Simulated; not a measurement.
# TaO2 (P4_2/mnm): relaxation of cell and atoms with r2SCAN

Aim: the relaxation of cell and atoms of TaO2 with r2SCAN.

Program: an electronic-structure code. These are calculated values, not measurements. Logs are shortened: lines on timing, memory, paths and dates and some standing lists are left out, and cuts for length are marked.

**1. The crystal as given**

It takes space group P4_2/mnm (No. 136, tetragonal). The conventional cell has a = 5.007 Å, b = 5.007 Å, c = 2.876 Å, α = 90.00°, β = 90.00°, γ = 90.00°. Ta (site symmetry mmm) is surrounded by 6 O at 2.02 to 2.09 Å. O (site symmetry m2m) is surrounded by 3 Ta at 2.02 to 2.09 Å.

The cell comes from a database or a generator and needn't be the stable form of this composition.

**2. Relaxation of cell and atoms, r2SCAN**

Input file input.yaml:

```yaml
crystal:
  lattice:
    - [5.007146, 0.0, 0.0]
    - [0.0, 5.007146, 0.0]
    - [0.0, 0.0, 2.876101]
  atoms:
    - { symbol: Ta, position: [0.5, 0.5, 0.0] }
    - { symbol: Ta, position: [0.0, 0.0, 0.5] }
    - { symbol: O, position: [0.785276, 0.785276, 0.0] }
    - { symbol: O, position: [0.214724, 0.214724, 0.0] }
    - { symbol: O, position: [0.285276, 0.714724, 0.5] }
    - { symbol: O, position: [0.714724, 0.285276, 0.5] }
hamiltonian:
  xc: r2scan
  pseudopotentials: { kind: paw }
kpoints:
  mp_grid: { grid: [6, 6, 9] }
scf:
  occupations: { method: fermi_dirac, width: 0.05 }
output:
  forces: true
  stress: true
  eigenvalues: true
relax:
  f_tol: 0.01
  max_steps: 40
  cell: { stress_tol: 0.05 }
```

Potentials or basis: built-in PAW.

Started as:

```console
dft run input.yaml --threads 2 --pin off --max-ram 5632MiB --backend cpu --events-out ev --progress --plain --runs-dir out
```

Log:

```text
Warning: RAYON_NUM_THREADS=2 ignored (pool sized by the plan → 2); use --threads N
Engine: dft, x86_64-unknown-linux-gnu
Pseudopotentials: kind: paw
Pseudopotential: Ta, paw, valence charge 13, recommended cutoff 500 eV (meta_gga), Ta.paw
Pseudopotential: O, paw, valence charge 6, recommended cutoff 500 eV (meta_gga), O.paw
Functional definition: r2SCAN
  parameter k0 = 0.174
  parameter k1 = 0.065
  parameter a1 = 4.9479
  exchange = r2scan_x(k0 = k0, k1 = k1, a1 = a1)
  correlation = r2scan_c
Crystal: 6 atoms, lattice volume = 72.108 Å³
Basis set: ecut = 500 eV, 1815 PW (Γ), exchange–correlation on 160×160×96 points (64 copies of the dense FFT grid, shifted against one another)
Bands: 31, of which v1, the nominal top of the filled ones, is band 25 counted from 1 (24 counted from 0)
Symmetry: 16 space group operations
Space group: P42/mnm (ITA 136), of the structure as read, at distance tolerance 4.2e-5 Å
k-points: 50 of 324
Non-local potential: Ta, projectors of the file, l = 0: 3, l = 1: 2, l = 2: 2, l = 3: 1
Non-local potential: O, projectors of the file, l = 0: 2, l = 1: 2, l = 2: 1
PAW form: soft (Blöchl's): semilocal exchange-correlation on the pseudo side does not see the compensation charge
PAW frozen core: Ta, regenerated for the run's functional (the file was generated under x = pbe(κ = 0.804, μ = 0.2195149727645171), c = pbe(β = 0.06672455060314922))
PAW frozen core: O, regenerated for the run's functional (the file was generated under x = pbe(κ = 0.804, μ = 0.2195149727645171), c = pbe(β = 0.06672455060314922))
PAW one-centre angular grid: Ta, 590 points (default); XC on 160 Gauss nodes
PAW one-centre angular grid: O, 302 points (default); XC on 160 Gauss nodes
Initial density: superposition of atomic densities (neutral atoms: chi_scale 0, normalization atom), corrected by the library's trained network
Initial wavefunctions: pseudopotential atomic-orbital guess
Functional: x = r2scan, c = r2scan; τ floored in thin density (d = 2e-4 eV/Å³)
SCF iter   1: F=—  HF=-22169.258250 eV  |F-HF|=—  |Δ(HF+E_count)|=         —  Δρ=1.20e-2  dr2=1.10e-1  dr2_τ=3.40e-1  ethr=1.77e-3  ⟨swp⟩=6.0  Hψ=6692  notcnv=0  defer=2
preconditioner: auto → LDOS  [metal: Δε(μ)=0.052 eV  Ē_g=12.081 eV  σ=0.050 eV  W_gap=0.25  n_scr=22 (ndim 8)  ℏωp=25.5 eV  f_vac=0.046  D(μ)=2.93/eV (n_scr^D=22)  β→1.0]
SCF iter   2: F=—  HF=-22169.356669 eV  |F-HF|=—  |Δ(HF+E_count)|=   9.84e-2  Δρ=5.44e-3  dr2=9.80e-3  dr2_τ=5.02e-3  ethr=2.20e-4  ⟨swp⟩=2.1  Hψ=3085  notcnv=0  defer=26
SCF iter   3: F=—  HF=-22169.356296 eV  |F-HF|=—  |Δ(HF+E_count)|=   3.73e-4  Δρ=2.63e-3  dr2=4.12e-3  dr2_τ=3.56e-4  ethr=1.96e-5  ⟨swp⟩=2.0  Hψ=2640  notcnv=0  defer=26
SCF iter   4: F=—  HF=-22169.355526 eV  |F-HF|=—  |Δ(HF+E_count)|=   7.70e-4  Δρ=6.46e-4  dr2=2.53e-4  dr2_τ=1.74e-5  ethr=8.25e-6  ⟨swp⟩=2.0  Hψ=2165  notcnv=0  defer=26
SCF iter   5: F=—  HF=-22169.355507 eV  |F-HF|=—  |Δ(HF+E_count)|=   1.87e-5  Δρ=1.28e-4  dr2=8.56e-6  dr2_τ=4.81e-7  ethr=5.05e-7  ⟨swp⟩=2.0  Hψ=2289  notcnv=0  defer=26
SCF iter   6: F=—  HF=-22169.355513 eV  |F-HF|=—  |Δ(HF+E_count)|=   6.38e-6  Δρ=2.55e-5  dr2=2.88e-7  dr2_τ=2.00e-8  ethr=1.71e-8  ⟨swp⟩=2.1  Hψ=2498  notcnv=0  defer=26
SCF iter   7: F=-22169.355514 eV  HF=-22169.355514 eV  |F-HF|=4.26e-8  |Δ(HF+E_count)|=   3.04e-7  Δρ=7.08e-6  dr2=1.54e-8  dr2_τ=1.36e-9  ethr=2.00e-10  ⟨swp⟩=8.2  Hψ=7189  notcnv=0
SCF 1 converged in 7 iterations: F = -22169.355514 eV  dr2 = 1.54e-8
relax step   1: F+E_penalty+E_count = -22169.35551383 eV  Δ(F+E_penalty+E_count) = +0.000e0 eV  max|allowed force component| = 1.024e-1 eV/Å  Δτ_max = 0.0000 Å  P = -6.856 GPa  Ω = 72.108 Å³  (7 SCF iters, dr2 threshold 1.00e-7 eV, accepted)
Crystal: 6 atoms, lattice volume = 69.932 Å³
Basis set: ecut = 500 eV, 1775 PW (Γ), exchange–correlation on 160×160×96 points (64 copies of the dense FFT grid, shifted against one another)
Initial density: handed on by an earlier stage of this run
Initial wavefunctions: those handed on with the density
iter 1 solved again at ethr=2.46e-5 eV; its pass at ethr=3.10e-3 eV (dr2=1.23e-2 eV) is discarded
SCF iter   1: F=—  HF=-22169.362057 eV  |F-HF|=—  |Δ(HF+E_count)|=         —  Δρ=4.50e-3  dr2=1.39e-2  dr2_τ=6.24e-2  ethr=2.46e-5  ⟨swp⟩=1.5  Hψ=9156  notcnv=0
preconditioner: auto → LDOS  [metal: Δε(μ)=0.028 eV  Ē_g=12.185 eV  σ=0.050 eV  W_gap=0.14  n_scr=22 (ndim 8)  ℏωp=25.9 eV  f_vac=0.033  D(μ)=2.75/eV (n_scr^D=22)  β→1.0]
SCF iter   2: F=—  HF=-22169.398789 eV  |F-HF|=—  |Δ(HF+E_count)|=   3.67e-2  Δρ=2.00e-3  dr2=1.01e-3  dr2_τ=4.15e-4  ethr=2.46e-5  ⟨swp⟩=2.8  Hψ=3305  notcnv=0
SCF iter   3: F=—  HF=-22169.399255 eV  |F-HF|=—  |Δ(HF+E_count)|=   4.66e-4  Δρ=6.93e-4  dr2=2.52e-4  dr2_τ=3.26e-5  ethr=2.02e-6  ⟨swp⟩=2.0  Hψ=2411  notcnv=0
SCF iter   4: F=—  HF=-22169.399265 eV  |F-HF|=—  |Δ(HF+E_count)|=   9.77e-6  Δρ=1.50e-4  dr2=9.68e-6  dr2_τ=4.18e-6  ethr=5.03e-7  ⟨swp⟩=2.0  Hψ=2362  notcnv=0
SCF iter   5: F=—  HF=-22169.399275 eV  |F-HF|=—  |Δ(HF+E_count)|=   9.59e-6  Δρ=5.59e-5  dr2=8.04e-7  dr2_τ=8.57e-8  ethr=1.94e-8  ⟨swp⟩=2.0  Hψ=2629  notcnv=0
SCF iter   6: F=-22169.399278 eV  HF=-22169.399278 eV  |F-HF|=1.25e-7  |Δ(HF+E_count)|=   3.40e-6  Δρ=1.66e-5  dr2=1.30e-7  dr2_τ=5.60e-9  ethr=1.20e-9  ⟨swp⟩=7.1  Hψ=6924  notcnv=0
SCF 2 converged in 6 iterations: F = -22169.399278 eV  dr2 = 1.30e-7
relax step   2: F+E_penalty+E_count = -22169.39927803 eV  Δ(F+E_penalty+E_count) = -4.376e-2 eV  max|allowed force component| = 2.701e-2 eV/Å  Δτ_max = 0.0072 Å  P = +1.482 GPa  Ω = 69.932 Å³  energy of the carried Pulay correction = +1.245e-3 eV  (6 SCF iters, dr2 threshold 6.00e-7 eV, accepted)
Crystal: 6 atoms, lattice volume = 70.321 Å³
iter 1 solved again at ethr=9.97e-7 eV; its pass at ethr=3.10e-3 eV (dr2=4.98e-4 eV) is discarded
SCF iter   1: F=—  HF=-22169.399589 eV  |F-HF|=—  |Δ(HF+E_count)|=         —  Δρ=7.17e-4  dr2=4.16e-4  dr2_τ=1.85e-3  ethr=9.97e-7  ⟨swp⟩=2.0  Hψ=8546  notcnv=0
preconditioner: auto → LDOS  [metal: Δε(μ)=0.029 eV  Ē_g=12.148 eV  σ=0.050 eV  W_gap=0.15  n_scr=22 (ndim 8)  ℏωp=25.8 eV  f_vac=0.041  D(μ)=2.77/eV (n_scr^D=22)  β→1.0]
SCF iter   2: F=—  HF=-22169.400878 eV  |F-HF|=—  |Δ(HF+E_count)|=   1.29e-3  Δρ=3.45e-4  dr2=3.22e-5  dr2_τ=1.11e-5  ethr=8.32e-7  ⟨swp⟩=2.0  Hψ=2411  notcnv=0
SCF iter   3: F=—  HF=-22169.400887 eV  |F-HF|=—  |Δ(HF+E_count)|=   8.91e-6  Δρ=1.31e-4  dr2=9.21e-6  dr2_τ=1.53e-6  ethr=6.44e-8  ⟨swp⟩=2.0  Hψ=2406  notcnv=0
SCF iter   4: F=-22169.400886 eV  HF=-22169.400886 eV  |F-HF|=2.80e-8  |Δ(HF+E_count)|=   1.29e-6  Δρ=2.01e-5  dr2=1.89e-7  dr2_τ=5.13e-8  ethr=1.20e-9  ⟨swp⟩=5.1  Hψ=7530  notcnv=0
SCF 3 converged in 4 iterations: F = -22169.400886 eV  dr2 = 1.89e-7
relax step   3: F+E_penalty+E_count = -22169.40088602 eV  Δ(F+E_penalty+E_count) = -1.608e-3 eV  max|allowed force component| = 2.190e-2 eV/Å  Δτ_max = 0.0009 Å  P = -0.071 GPa  Ω = 70.321 Å³  energy of the carried Pulay correction = +1.019e-3 eV  (4 SCF iters, dr2 threshold 6.00e-7 eV, accepted)
Crystal: 6 atoms, lattice volume = 70.315 Å³
iter 1 solved again at ethr=6.05e-8 eV; its pass at ethr=3.10e-3 eV (dr2=3.02e-5 eV) is discarded
SCF iter   1: F=—  HF=-22169.400980 eV  |F-HF|=—  |Δ(HF+E_count)|=         —  Δρ=2.52e-4  dr2=3.40e-5  dr2_τ=4.50e-4  ethr=6.05e-8  ⟨swp⟩=2.0  Hψ=8436  notcnv=0
preconditioner: auto → LDOS  [metal: Δε(μ)=0.029 eV  Ē_g=12.148 eV  σ=0.050 eV  W_gap=0.14  n_scr=22 (ndim 8)  ℏωp=25.8 eV  f_vac=0.040  D(μ)=2.76/eV (n_scr^D=22)  β→1.0]
SCF iter   2: F=—  HF=-22169.401002 eV  |F-HF|=—  |Δ(HF+E_count)|=   2.23e-5  Δρ=9.98e-5  dr2=5.64e-6  dr2_τ=6.17e-7  ethr=6.05e-8  ⟨swp⟩=2.0  Hψ=2732  notcnv=0
SCF iter   3: F=-22169.401001 eV  HF=-22169.401000 eV  |F-HF|=7.85e-8  |Δ(HF+E_count)|=   1.62e-6  Δρ=2.03e-5  dr2=1.45e-7  dr2_τ=1.86e-8  ethr=4.31e-10  ⟨swp⟩=4.8  Hψ=7494  notcnv=0
SCF 4 converged in 3 iterations: F = -22169.401001 eV  dr2 = 1.45e-7
relax step   4: F+E_penalty+E_count = -22169.40100055 eV  Δ(F+E_penalty+E_count) = -1.145e-4 eV  max|allowed force component| = 2.009e-3 eV/Å  Δτ_max = 0.0015 Å  P = -0.018 GPa  Ω = 70.315 Å³  energy of the carried Pulay correction = +1.023e-3 eV  (3 SCF iters, dr2 threshold 2.15e-7 eV, accepted)
Initial wavefunctions: pseudopotential atomic-orbital guess (no wavefunctions were taken with the density)
iter 1 solved again at ethr=1.24e-8 eV; its pass at ethr=3.10e-3 eV (dr2=6.22e-6 eV) is discarded
SCF iter   1: F=—  HF=-22169.399897 eV  |F-HF|=—  |Δ(HF+E_count)|=         —  Δρ=9.22e-5  dr2=6.81e-7  dr2_τ=2.87e-6  ethr=1.24e-8  ⟨swp⟩=4.0  Hψ=11805  notcnv=0
preconditioner: auto → LDOS  [metal: Δε(μ)=0.029 eV  Ē_g=12.149 eV  σ=0.050 eV  W_gap=0.14  n_scr=22 (ndim 8)  ℏωp=25.8 eV  f_vac=0.040  D(μ)=2.76/eV (n_scr^D=22)  β→1.0]
SCF iter   2: F=—  HF=-22169.399900 eV  |F-HF|=—  |Δ(HF+E_count)|=   3.39e-6  Δρ=8.17e-6  dr2=2.24e-8  dr2_τ=2.82e-9  ethr=1.36e-9  ⟨swp⟩=2.0  Hψ=2396  notcnv=0
SCF iter   3: F=—  HF=-22169.399900 eV  |F-HF|=—  |Δ(HF+E_count)|=   1.60e-8  Δρ=3.66e-6  dr2=4.77e-9  dr2_τ=7.61e-10  ethr=4.48e-11  ⟨swp⟩=2.0  Hψ=2471  notcnv=0
SCF iter   4: F=—  HF=-22169.399900 eV  |F-HF|=—  |Δ(HF+E_count)|=   3.85e-9  Δρ=1.16e-6  dr2=3.71e-10  dr2_τ=7.13e-11  ethr=9.54e-12  ⟨swp⟩=2.0  Hψ=2600  notcnv=0
SCF iter   5: F=—  HF=-22169.399900 eV  |F-HF|=—  |Δ(HF+E_count)|=  9.02e-10  Δρ=6.93e-7  dr2=1.44e-10  dr2_τ=2.46e-11  ethr=1.00e-12  ⟨swp⟩=5.5  Hψ=6476  notcnv=0
SCF iter   6: F=-22169.399900 eV  HF=-22169.399900 eV  |F-HF|=2.18e-11  |Δ(HF+E_count)|=  1.56e-10  Δρ=1.36e-7  dr2=3.86e-12  dr2_τ=5.93e-13  ethr=1.00e-12  ⟨swp⟩=5.0  Hψ=5748  notcnv=0
SCF 5 converged in 6 iterations: F = -22169.399900 eV  dr2 = 3.86e-12
relax step   5: F+E_penalty+E_count = -22169.39990016 eV  Δ(F+E_penalty+E_count) = +1.100e-3 eV  max|allowed force component| = 1.776e-3 eV/Å  Δτ_max = 0.0000 Å  P = -0.007 GPa  Ω = 70.315 Å³  stress off target by 1.68e-2 GPa  SCF on the basis re-selected at this cell (its energy is not comparable with the rows above)  (6 SCF iters)
basis re-selected at this cell: Δ(F+E_penalty+E_count) = +1.100e-3 eV, ΔP = +0.012 GPa vs the last step (what re-selecting the basis moved, of the pressure what is left beyond the Pulay correction that the steps carried, after the strain that the cell walked since its last selection, with what the two solves' SCF thresholds leave and, on support functions, any second-order correction that the steps lacked; it is no measure of the basis error at this ecutwfc). This SCF's stress stands 1.68e-2 GPa from its target on what of the cell is left free (relax.cell.stress_tol is 5.00e-2 GPa) and its largest allowed force component is 1.78e-3 eV/Å (relax.f_tol is 1.00e-2 eV/Å): within both
SCF converged after 6 iterations
Free energy (F): -22169.399900 eV
Harris-Foulkes:  -22169.399900 eV  (|F-HF|=2.18e-11)
Internal energy: -22169.377437 eV  (E = F + TS)
E sigma→0 (E₀):  -22169.388669 eV
Entropy (-TS):   -0.022463 eV (-3.744 meV/atom)
Fermi energy:    13.899776 eV
--- Per-component energies (eV) ---
  E_band       = -380.821967
  E_kinetic    = 1440.538480
  E_local      = -2837.041281  (includes V_loc(G=0)·N_el)
  E_nonlocal   = 218.300243
  E_hartree    = 1001.711253
  E_xc         = -702.155702
  E_vxc        = -865.398376  (∫ρ·V_xc dr)
  E_paw        = -17486.844848  (= ΣΔE_a)
  E_vpaw       = -389.635689  (= ΣTr[D̂ρ^β])
  E_aug_tail   = 0.004246  (compensation charges beyond the density's cutoff)
  E_vtau       = 48.987941  (kinetic-family band-sum trace: ∫τ·v_τ [+ j·A + Jᵃ·Aᵃ] dr)
  E_ewald      = -3802.249504
  E_core_change = -1.640324  (= ΣΔE_core)
  E_smearing   = -0.022463  (= −TS)
  E_closure    = 0.000000  (closes the sum)
  Σ components = -22169.399900   (vs F -22169.399900, Δ=0.00e0)
--- Forces (eV/Å), atoms counted from 1 ---
  atom   1  Ta     0.00000000    -0.00000000     0.00000000
  atom   2  Ta     0.00000000     0.00000000     0.00000000
  atom   3  O     -0.00177632    -0.00177632     0.00000000
  atom   4  O      0.00177632     0.00177632     0.00000000
  atom   5  O     -0.00177632     0.00177632     0.00000000
  atom   6  O      0.00177632    -0.00177632     0.00000000
  max |Σ_I F_I| component: 4.34e-18 eV/Å
--- Stress (GPa, compression-positive) ---
       -0.001395       0.000000       0.000000
        0.000000      -0.001395       0.000000
        0.000000       0.000000      -0.016838
  P = ⅓ Tr σ = -0.0065 GPa (-0.065 kbar)
--- Band table (eV; the first three rows and the last of 50) ---
  k-point 0: bands = ["-57.9653", "-57.9593", "-24.0897", "-24.0897", "-23.7912", "-23.7912", "-23.4380", "-23.4060", "-8.8961", "-8.0549", "-6.9974", "-6.9974", "3.8496", "4.2555", "5.0897", "7.1100", "7.1100", "7.6561", "7.6561", "8.8264", "9.3343", "9.3343", "9.5804", "10.1403", "11.9568", "12.3568", "14.3551", "15.5850", "15.5850", "17.0088", "17.9398"]
  k-point 1: bands = ["-57.9587", "-57.9531", "-24.0742", "-24.0742", "-23.7732", "-23.7732", "-23.5546", "-23.5258", "-8.7485", "-7.9526", "-7.0697", "-7.0697", "4.1326", "4.4677", "5.2487", "6.5947", "6.5947", "8.1259", "8.1259", "8.2693", "8.9911", "9.1597", "9.1597", "10.0817", "12.4401", "12.8225", "14.3228", "15.3553", "15.3553", "17.5665", "17.9323"]
  k-point 2: bands = ["-57.9420", "-57.9373", "-24.0360", "-24.0360", "-23.8403", "-23.8192", "-23.7260", "-23.7260", "-8.3681", "-7.7062", "-7.2562", "-7.2562", "4.8465", "4.9753", "5.7141", "6.0961", "6.0961", "7.1672", "7.8372", "8.4393", "8.4393", "8.7038", "8.7038", "9.8288", "13.6147", "14.0308", "14.3216", "15.0947", "15.0947", "17.4308", "18.8220"]
  k-point 49: bands = ["-57.9090", "-57.9090", "-24.3400", "-24.3400", "-23.9695", "-23.9695", "-23.6308", "-23.6308", "-7.6677", "-7.6677", "-7.3874", "-7.3874", "5.5024", "5.5024", "5.5993", "5.5993", "6.4062", "6.4062", "6.8040", "6.8040", "8.6389", "8.6389", "9.4218", "9.4218", "14.5733", "14.5733", "15.0341", "15.0341", "17.5338", "17.5338", "20.1875"]
--- Relaxed structure (4 steps of the walk, 4 accepted, 1 SCFs on fresh bases) ---
  F+E_penalty+E_count = -22169.39990016 eV   max|allowed force component| = 1.776e-3 eV/Å   (the final SCF, on the basis selected at the relaxed cell)
  cell:  # Å, volume = 70.3150 Å³
    - [4.950202252405855, 5.79218647115386e-34, 0.0]
    - [5.79218647115386e-34, 4.950202252405855, 0.0]
    - [0.0, 0.0, 2.8694746801451725]
  atoms:
    - { symbol: Ta, position: [0.5, 0.5, 0.0] }
    - { symbol: Ta, position: [6.495929053110314e-20, -2.526194631765131e-20, 0.5] }
    - { symbol: O, position: [0.7866403293114208, 0.7866403293114208, 0.0] }
    - { symbol: O, position: [0.2133596706885792, 0.2133596706885792, 0.0] }
    - { symbol: O, position: [0.28664032931142086, 0.7133596706885794, 0.5] }
    - { symbol: O, position: [0.7133596706885794, 0.28664032931142086, 0.5] }
```

Run time: 39 s. Hardware: 2 threads of Intel Xeon Platinum 8259CL at 2.50GHz (Skylake/Cascade Lake), shared host; peak memory 0.66 GiB.

Results:

```
Free energy                            : -22169.3999 eV
Relaxed volume                         : 11.72 Å³/atom
Relaxed cell                           : a = 4.950 Å, b = 4.950 Å, c = 2.869 Å, α = 90.00°, β = 90.00°, γ = 90.00°
Space group after relaxing (to 0.05 Å) : P4_2/mnm (No. 136)
Energy gained by relaxing              : 7.4 meV/atom
Ionic steps                            : 5
Pressure after relaxing                : 0.0 GPa
Band gap on the k mesh                 : none (metal or under the smearing width)
```

Forces in eV/Å, atoms in the order of the input:
```
Ta   0.000  0.000  0.000
Ta   0.000  0.000  0.000
O   -0.002 -0.002  0.000
O    0.002  0.002  0.000
O   -0.002  0.002  0.000
O    0.002 -0.002  0.000
```

The path:
```
step  energy change (eV)  largest force (eV/Å)  volume (Å³)
   1              0.0000                0.1448        72.11
   2             -0.0438                0.0382        69.93
   3             -0.0454                0.0310        70.32
   4             -0.0455                0.0028        70.32
   5             -0.0444                0.0025        70.32
```

Final structure:
```
Ta O
1.0
     4.95020    0.00000    0.00000
     0.00000    4.95020    0.00000
     0.00000    0.00000    2.86947
Ta O
2 4
Cartesian
  2.4751 2.4751 0.0000
  0.0000 0.0000 1.4347
  3.8940 3.8940 0.0000
  1.0562 1.0562 0.0000
  1.4189 3.5313 1.4347
  3.5313 1.4189 1.4347
```

Levels at points of the mesh, in eV from the Fermi level:
```csv
k point,band 22,band 23,band 24,band 25,band 26,band 27,band 28,band 29
"(0.00, 0.00, 0.00)",-4.57,-4.32,-3.76,-1.94,-1.54,0.46,1.69,1.69
"(0.00, -0.50, 0.00)",-5.05,-4.50,-4.50,-0.97,-0.97,2.27,2.27,2.47
"(-0.50, -0.50, 0.00)",-5.31,-4.67,-4.67,-1.78,-1.78,1.74,1.74,2.65
```

Caveat: the plane-wave basis is chosen anew once the cell has moved, so the energies of steps on either side of that aren't comparable; the PAW data sets come from PBE, with cores solved anew for the run's functional, which leaves a small shift of forces and pressure. The run has no spin-orbit coupling, so splittings on Ta are missing.
